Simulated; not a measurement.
The system is HfSiSe.

```xyz
6
Lattice="3.6300 0.0000 0.0000 0.0000 3.6300 0.0000 0.0000 0.0000 8.3200" Properties=species:S:1:pos:R:3 pbc="T T T"
Hf    1.8150    0.0000    6.1651
Hf    0.0000    1.8150    2.1549
Se    1.8150    0.0000    3.2032
Se    0.0000    1.8150    5.1168
Si    1.8150    1.8150    0.0000
Si    0.0000    0.0000    0.0000
```

```yaml
Program: an electronic-structure code
Task: relaxation of cell and atoms
Functional: PBE
Dispersion: D4
Potentials_or_basis: built-in PAW
Cutoff: "420 eV (not typed: the program's choice for these potentials)"
k_mesh: 7 × 7 × 4
Occupations: fermi-dirac, width 0.05 eV
Spin: no spin polarisation
```

At the start: volume 18.27 Å³/atom.

Q: Where does the relaxation end?

A: It ends after 6 steps and the volume is 17.80 Å³/atom (-2.6 %); space group P4/nmm (No. 129, to 0.05 Å).

The path:
| step | energy change (eV) | largest force (eV/Å) | volume (Å³) |
| --- | --- | --- | --- |
| 1 | 0.0000 | 0.3958 | 109.63 |
| 2 | -0.0642 | 0.0554 | 106.50 |
| 3 | -0.0645 | 0.0529 | 107.01 |
| 4 | -0.0651 | 0.0248 | 106.81 |
| 5 | -0.0651 | 0.0038 | 106.80 |
| 6 | -0.0647 | 0.0035 | 106.80 |

Final structure:
```cif
data_structure
_symmetry_space_group_name_H-M 'P 1'
_symmetry_Int_Tables_number 1
_cell_length_a 3.5925
_cell_length_b 3.5925
_cell_length_c 8.2751
_cell_angle_alpha 90.000
_cell_angle_beta 90.000
_cell_angle_gamma 90.000
_cell_volume 106.80
loop_
_atom_site_label
_atom_site_type_symbol
_atom_site_fract_x
_atom_site_fract_y
_atom_site_fract_z
_atom_site_occupancy
Hf1 Hf 0.50000 0.00000 0.74489 1
Hf2 Hf 0.00000 0.50000 0.25511 1
Se1 Se 0.50000 0.00000 0.37922 1
Se2 Se 0.00000 0.50000 0.62078 1
Si1 Si 0.50000 0.50000 0.00000 1
Si2 Si 0.00000 0.00000 0.00000 1
```

Caveat: the plane-wave basis is chosen anew once the cell has moved, so the energies of steps on either side of that aren't comparable; pairwise dispersion overbinds metals, which lowers pressure and volume.

The PBE+D4 cell relaxation behind this (6 atoms in its input) took 58 s on 2 threads of Arm Neoverse V1, with a peak memory of 0.5 GiB. Command: `dft run input.yaml --threads 2 --pin off --max-ram 5632MiB --backend cpu --events-out ev --progress --plain --runs-dir out`. The host was shared, and the program was a development build.
